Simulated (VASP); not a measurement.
# N (P-3m1) in VASP: single point with LDA

Aim: the single point of N with LDA.

Everything below comes from runs of VASP 6.6.1. Logs are shortened: lines on timing, memory, paths and dates and some standing lists are left out, and cuts for length are marked.

## 1. The crystal as given

The structure is trigonal, space group P-3m1 (No. 164). Conventional cell: a = 2.955 Å, b = 2.955 Å, c = 5.088 Å, α = 90.00°, β = 90.00°, γ = 120.00°. N (site symmetry 3m) has 9 N at 2.85 to 2.96 Å as nearest neighbours.

The real solid is made of molecules; this cell is a model form.

## 2. Single point, LDA

Input file INCAR:

```
SYSTEM = N
ALGO     = Fast           ! electronic algorithm
EDIFF    = 1E-6           ! SCF threshold, eV
ENCUT    = 520            ! plane-wave cutoff, eV
ISIF     = 2              ! what is computed and relaxed
ISMEAR   = 1              ! smearing method
LASPH    = .True.         ! aspherical terms in the spheres
LCHARG   = .False.        ! write CHGCAR
LREAL    = .False.        ! projectors in reciprocal space
LWAVE    = .False.        ! write WAVECAR
NBANDS   = 12             ! bands
NELM     = 100            ! most SCF steps
PREC     = Accurate       ! precision mode
SIGMA    = 0.1            ! smearing width, eV
```

Input file KPOINTS:

```
k-points
0
Gamma
  7 7 4
  0 0 0
```

Input file POSCAR:

```
N
1.0
    2.9553000000      0.0000000000      0.0000000000
   -1.4776500000      2.5593600000      0.0000000000
    0.0000000000      0.0000000000      5.0880000000
N
2
Direct
    0.3333333333      0.6666666667      0.2759000000
    0.6666666667      0.3333333333      0.7241000000
```

Potentials or basis: VASP PAW LDA potentials, release 64 (N).

The run is started by

```sh
> cat potpaw_LDA.64/N/POTCAR > POTCAR
> mpirun -np 1 vasp_std > vasp.out
```

OUTCAR:

```text
SYSTEM = N
   EDIFF = 1E-6
   ENCUT = 520
   ISIF = 2
   ISMEAR = 1
   LASPH = .True.
   LREAL = .False.
   NELM = 100
   PREC = Accurate

 ion  position               nearest neighbor table
   1  0.333  0.667  0.276-
   2  0.667  0.333  0.724-

  LATTYP: Found a hexagonal cell.
 ALAT       =     2.9553000000
 C/A-ratio  =     1.7216526241

  Lattice vectors:

 A1 = (   2.9553000000,   0.0000000000,   0.0000000000)
 A2 = (  -1.4776500000,   2.5593600000,   0.0000000000)
 A3 = (   0.0000000000,   0.0000000000,   5.0880000000)

Analysis of symmetry for initial positions (statically):
=====================================================================
 Subroutine PRICEL returns:
 Original cell was already a primitive cell.

 Routine SETGRP: Setting up the symmetry group for a
 hexagonal supercell.

 Subroutine GETGRP returns: Found 12 space group operations
 (whereof 12 operations were pure point group operations)
 out of a pool of 24 trial point group operations.

The static configuration has the point symmetry D_3d.

Analysis of symmetry for dynamics (positions and initial velocities):
=====================================================================
 Subroutine PRICEL returns:
 Original cell was already a primitive cell.

 Routine SETGRP: Setting up the symmetry group for a
 hexagonal supercell.

 Subroutine GETGRP returns: Found 12 space group operations
 (whereof 12 operations were pure point group operations)
 out of a pool of 24 trial point group operations.

The dynamic configuration has the point symmetry D_3d.

 Subroutine INISYM returns: Found 12 space group operations
 (whereof 12 operations are pure point group operations),
 and found     1 'primitive' translations

----------------------------------------------------------------------------------------

                                     Primitive cell

  volume of cell :      38.4840

  direct lattice vectors                    reciprocal lattice vectors
     2.955300000  0.000000000  0.000000000     0.338375123  0.195361340  0.000000000
    -1.477650000  2.559360000  0.000000000     0.000000000  0.390722681  0.000000000
     0.000000000  0.000000000  5.088000000     0.000000000  0.000000000  0.196540881

  length of vectors
     2.955300000  2.955295777  5.088000000     0.390722122  0.390722681  0.196540881

  position of ions in fractional coordinates (direct lattice)
     0.333333333  0.666666667  0.275900000
     0.666666667  0.333333333  0.724100000

  ion indices of the primitive-cell ions
   primitive index   ion index
                 1           1
                 2           2

----------------------------------------------------------------------------------------

 KPOINTS: k-points

Automatic generation of k-mesh.
 Grid dimensions read from file:
 generate k-points for:    7    7    4

 Generating k-lattice:

  Cartesian coordinates                     Fractional coordinates (reciprocal lattice)
     0.048339303  0.027908763  0.000000000     0.142857143 -0.000000000  0.000000000
     0.000000000  0.055817526  0.000000000     0.000000000  0.142857143  0.000000000
     0.000000000  0.000000000  0.049135220     0.000000000  0.000000000  0.250000000

  Length of vectors
     0.055817446  0.055817526  0.049135220

  Shift w.r.t. Gamma in fractional coordinates (k-lattice)
     0.000000000  0.000000000  0.000000000

 Subroutine IBZKPT returns following result:
 ===========================================

 Found     28 irreducible k-points:

 Following reciprocal coordinates:
            Coordinates               Weight
  0.000000  0.000000  0.000000      1.000000
  0.142857  0.000000  0.000000      6.000000
  0.285714  0.000000  0.000000      6.000000
  0.428571  0.000000  0.000000      6.000000
  0.142857  0.142857  0.000000      6.000000
  0.285714  0.142857  0.000000     12.000000
[... 16 lines left out ...]
  0.285714  0.000000  0.500000      6.000000
  0.428571  0.000000  0.500000      6.000000
 [... further k-points ...]
   k-points           NKPTS =     28   k-points in BZ     NKDIM =     28   number of bands    NBANDS=     12
   number of dos      NEDOS =    301   number of ions     NIONS =      2
   total plane-waves  NPLWV =  23040
   dimension x,y,z NGX =    24 NGY =   24 NGZ =   40
   dimension x,y,z NGXF=    48 NGYF=   48 NGZF=   80
   ions per type =               2
   NGX,Y,Z   is equivalent  to a cutoff of  13.50, 13.50, 13.07 a.u.
   NGXF,Y,Z  is equivalent  to a cutoff of  27.00, 27.00, 26.14 a.u.
 SYSTEM =  N
   PREC   = accura    normal or accurate (medium, high low for compatibility)
   ISTART =      0    job   : 0-new  1-cont  2-samecut
   ICHARG =      2    charge: 1-file 2-atom 10-const
   ISPIN  =      1    spin polarized calculation?
   LNONCOLLINEAR =      F non collinear calculations
   LSORBIT =      F    spin-orbit coupling
   LASPH  =      T    aspherical Exc in radial PAW
   ENCUT  =  520.0 eV  38.22 Ry    6.18 a.u.   5.49  5.49  9.46*2*pi/ulx,y,z
   NELM   =    100;   NELMIN=  2; NELMDL= -5     # of ELM steps
   EDIFF  = 0.1E-05   stopping-criterion for ELM
   LREAL  =      F    real-space projection
   EDIFFG = 0.1E-04   stopping-criterion for IOM
   NSW    =      0    number of steps for IOM
   IBRION =     -1    ionic relax: 0-MD 1-quasi-New 2-CG
   NFREE  =      0    steps in history (QN), initial steepest desc. (CG)
   ISIF   =      2    stress and relaxation
   ISYM   =      2    0-nonsym 1-usesym 2-fastsym
   POTIM  = 0.5000    time-step for ionic-motion
   TEBEG  =    0.0;   TEEND  =   0.0 temperature during run
   PSTRESS=    0.0 pullay stress
   NELECT =      10.0000    total number of electrons
   NUPDOWN=      -1.0000    fix difference up-down
   EMIN   =  10.00;   EMAX   =-10.00  energy-range for DOS
   EFERMI =   0.00;   METHOD = LEGACY
   ISMEAR =     1;   SIGMA  =   0.10  broadening in eV -4-tet -1-fermi 0-gaus
   EFERMI_NEDOS =   21; number of points for ismear=-14 and -15
   IALGO  =     68    algorithm
   IMIX   =      4    mixing-type and parameters
     AMIX     =   0.40;   BMIX     =  1.00
     AMIX_MAG =   1.60;   BMIX_MAG =  1.00
  volume/ion in A,a.u.               =      19.24       129.85
  Fermi-wavevector in a.u.,A,eV,Ry     =   1.044676  1.974151 14.848681  1.091347
  Thomas-Fermi vector in A             =   2.179439
   LORBIT       =      0    0 simple, 1 ext, 2 COOP (PROOUT), +10 PAW based schemes
   GGA     = CA    functional components
   LHFCALC =     F    Hartree Fock is set to
   AEXX    =    0.0000 exact exchange contribution
   IVDW    =     0    specifies the selected vdW correction
   LEPSILON=     F    determine dielectric tensor
   LRPA    =     F    only Hartree local field effects (RPA)
 non-spin polarized calculation
 RMM-DIIS sequential band-by-band and
 Methfessel and Paxton  Order N= 1 SIGMA  =   0.10
  energy-cutoff  :      520.00
  volume of cell :       38.48
 maximum number of plane-waves:      1062
 NGX is ok and might be reduce to    24
   NGX = 11   NGY = 11   NGZ = 19

 number of electron      10.0000000 magnetization

 Free energy of the ion-electron system (eV)
  ---------------------------------------------------
  ext. energy  EPLUGINS =         0.00000000
  ---------------------------------------------------
  free energy    TOTEN  =        -4.98025641 eV

  energy without entropy =       -4.97911041  energy(sigma->0) =       -4.97987441

 E-fermi :  -3.0476     XC(G=0):  -8.6203

 val. band max:       -3.0668470889   @ k =   0.4286   0.1429   0.2500
 cond. band min:      -3.0423455379   @ k =   0.2857   0.1429   0.0000
 fundamental gap:      0.0245015510
 Fermi energy:        -3.0475656414

 k-point     1 :       0.0000    0.0000    0.0000
  band No.  band energies     occupation
      1     -16.0110      2.00000
      2     -14.6825      2.00000
      3      -5.4382      2.00000
      4      -2.1684     -0.00000
      5      -2.1684     -0.00000
      6      -2.0687     -0.00000
      7      -1.8661     -0.00000
      8      -1.8661     -0.00000
      9       6.2818      0.00000
     10      10.4705      0.00000
     11      11.3204      0.00000
     12      18.3538      0.00000

 k-point     2 :       0.1429    0.0000    0.0000
  band No.  band energies     occupation
      1     -15.8026      2.00000
      2     -14.5596      2.00000
      3      -5.2083      2.00000
      4      -2.8208     -0.00614
      5      -2.4355     -0.00000
      6      -2.3312     -0.00000
      7      -2.0538     -0.00000
      8      -1.9235     -0.00000
      9       6.8750      0.00000
     10      11.0751      0.00000
     11      11.2417      0.00000
     12      15.6096      0.00000

 k-point     3 :       0.2857    0.0000    0.0000
  band No.  band energies     occupation
      1     -15.2596      2.00000
      2     -14.2894      2.00000
      3      -4.6251      2.00000
      4      -4.1100      2.00000
      5      -3.5215      2.00000
      6      -2.6480     -0.00000
      7      -2.2224     -0.00000
      8      -2.0817     -0.00000
      9       8.1344      0.00000
     10      10.8549      0.00000
     11      12.1588      0.00000
     12      13.0580      0.00000
[... 286 lines left out ...]
 k-point    23 :       0.2857    0.0000    0.5000
  band No.  band energies     occupation
      1     -15.0289      2.00000
      2     -14.5715      2.00000
      3      -4.4145      2.00000
      4      -4.3242      2.00000
      5      -3.0119      0.43619
      6      -2.6427     -0.00000
      7      -2.5218     -0.00000
      8      -2.2203     -0.00000
      9       8.3663      0.00000
     10      10.1322      0.00000
     11      13.0634      0.00000
     12      13.6918      0.00000

 k-point    24 :       0.4286    0.0000    0.5000
  band No.  band energies     occupation
      1     -14.5362      2.00000
      2     -14.2759      2.00000
      3      -5.2313      2.00000
      4      -5.0105      2.00000
      5      -2.8943     -0.05231
      6      -2.7282     -0.00006
      7      -2.6315     -0.00000
      8      -2.3823     -0.00000
      9       9.0508      0.00000
     10       9.8810      0.00000
     11      12.5301      0.00000
     12      12.7835      0.00000

 [... further k-points ...]

------------------------ aborting loop because EDIFF is reached ----------------------------------------

  FORCE on cell =-STRESS in cart. coord.  units (eV):
  Direction    XX          YY          ZZ          XY          YZ          ZX
  --------------------------------------------------------------------------------------
  -------------------------------------------------------------------------------------
  Total       -6.1359330     -6.1359096     -5.5223898     -0.0000000      0.0000000      0.0000000
  in kB     -255.4530749   -255.4521016   -229.9098551     -0.0000000      0.0000000      0.0000000
  external PRESSURE =    -246.9383439 kB  Pullay stress =       0.0000000 kB

 VOLUME and BASIS-vectors are now :
 -----------------------------------------------------------------------------
  energy-cutoff  :      520.00
  volume of cell :       38.48
      direct lattice vectors                 reciprocal lattice vectors
     2.955300000  0.000000000  0.000000000     0.338375123  0.195361340  0.000000000
    -1.477650000  2.559360000  0.000000000     0.000000000  0.390722681  0.000000000
     0.000000000  0.000000000  5.088000000     0.000000000  0.000000000  0.196540881

 POSITION                                       TOTAL-FORCE (eV/Angst)
 -----------------------------------------------------------------------------------
     -0.00000      1.70624      1.40378        -0.000000     -0.000000      1.200628
      1.47765      0.85312      3.68422         0.000000      0.000000     -1.200628
 -----------------------------------------------------------------------------------
    total drift:                               -0.000000      0.000000      0.000000

  FREE ENERGIE OF THE ION-ELECTRON SYSTEM (eV)
  ---------------------------------------------------
  free  energy   TOTEN  =        -4.9802564100 eV

  energy  without entropy=       -4.9791104097  energy(sigma->0) =       -4.97987441
```

Wall time 6 s (1 thread of Intel Xeon Platinum 8488C (Sapphire Rapids), shared host); peak memory 0.13 GiB.

Results:

```
Free energy            : -4.9803 eV
Pressure               : -24.7 GPa
Largest force          : 1.201 eV/Å
Band gap on the k mesh : none (metal or under the smearing width)
```

Forces on the atoms (eV/Å):
```
N    0.000  0.000  1.201
N    0.000  0.000 -1.201
```

Stress tensor (GPa, compression positive):
```
-25.55   0.00   0.00
  0.00 -25.55   0.00
  0.00   0.00 -22.99
```

Levels at points of the mesh, in eV from the Fermi level:
```csv
k point,band 3,band 4,band 5,band 6,band 7,band 8
"(0.00, 0.00, 0.00)",-2.39,0.88,0.88,0.98,1.18,1.18
"(0.00, 0.00, 0.50)",-1.14,-0.42,0.94,0.94,1.12,1.12
```

Caveat: so large a pressure means that the cell lies far from this level's equilibrium, or that cutoff or potentials fall short; forces of over 1 eV/Å show positions far from the minimum, so gaps and moduli don't describe the material at rest.
